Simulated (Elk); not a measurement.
# Doping TiBr₂ through the nuclear charge of Ti

Fractional nuclear charges stand for the mean of neighbouring elements (the virtual-crystal approximation); no such atom exists.

The cell is held:

```
cell (Å)
  3.6290 0.0000 0.0000
  -1.8145 3.1428 0.0000
  0.0000 0.0000 6.4920
atom  nuclear charge  fractional position
  1  22.00  0.0000 0.0000 0.0000
  2  35.00  0.3333 0.6667 0.2500
  3  35.00  0.6667 0.3333 0.7500
```

The cell is entry 1535971 of the Crystallography Open Database, unrelaxed; the entry departs somewhat from later or room-temperature determinations.

Computed with Elk 11.2.3 (with local patches); functional LDA, scalar-relativistic. Settings: a Γ-centred 10×10×5 k mesh, Fermi–Dirac smearing of 0.054 eV, R·Kmax = 7.5, lmax = 8, sphere radii Ti 2.37, Br 2.37 bohr, no spin polarisation. Methods: all-electron APW+lo with Dirac cores.

Elk's basis wasn't converged run by run.

Atom 1 changes charge, and the electrons follow. A fractional atom takes the basis of the next heavier element. The Br 3p3/2 level counts as depth below the Fermi level (valence top where gapped). N(EF) comes from the interpolated density of states, gaps from the mesh and a band path.

```json
{"charges": "21.60 (Sc–Ti)", "gap (eV)": "0.00", "N(EF), interpolated DOS (states/eV/atom)": "0.86", "sphere electrons − Z, atom 1": "-1.793", "interstitial electrons": "4.885", "Br 3p3/2 (eV)": "166.89"}
{"charges": "21.80 (Sc–Ti)", "gap (eV)": "0.00", "N(EF), interpolated DOS (states/eV/atom)": "0.91", "sphere electrons − Z, atom 1": "-1.783", "interstitial electrons": "4.890", "Br 3p3/2 (eV)": "166.82"}
{"charges": "22.00 (Ti)", "gap (eV)": "0.00", "N(EF), interpolated DOS (states/eV/atom)": "?", "sphere electrons − Z, atom 1": "-1.769", "interstitial electrons": "4.892", "Br 3p3/2 (eV)": "166.76"}
{"charges": "host + -0.20 e on a uniform background", "gap (eV)": "0.00", "N(EF), interpolated DOS (states/eV/atom)": "?", "sphere electrons − Z, atom 1": "-1.823", "interstitial electrons": "4.805", "Br 3p3/2 (eV)": "166.52"}
```

Give the missing entry: row "22.00 (Ti)", column "N(EF), interpolated DOS (states/eV/atom)".

0.99.

What belongs in the row "host + -0.20 e on a uniform background", column "N(EF), interpolated DOS (states/eV/atom)"?

1.01.

Test the rigid-band picture on the row 21.80 (Sc–Ti).

It removes 0.20 electrons a cell. With a mean N(EF) of 2.85 states/eV a cell, rigid bands would move the Fermi level by -0.07 eV. The Br 3p3/2 level deepens by +0.06 eV. The two needn't agree, since the added charge also shifts the potential at the watched atom.

Timing: 4 timed runs behind this (inputs of 3 atoms) took 87 to 91 s of wall time each, on one thread of Arm Neoverse N1. Launch command: `OMP_NUM_THREADS=1 elk`. The machines were shared with other jobs.
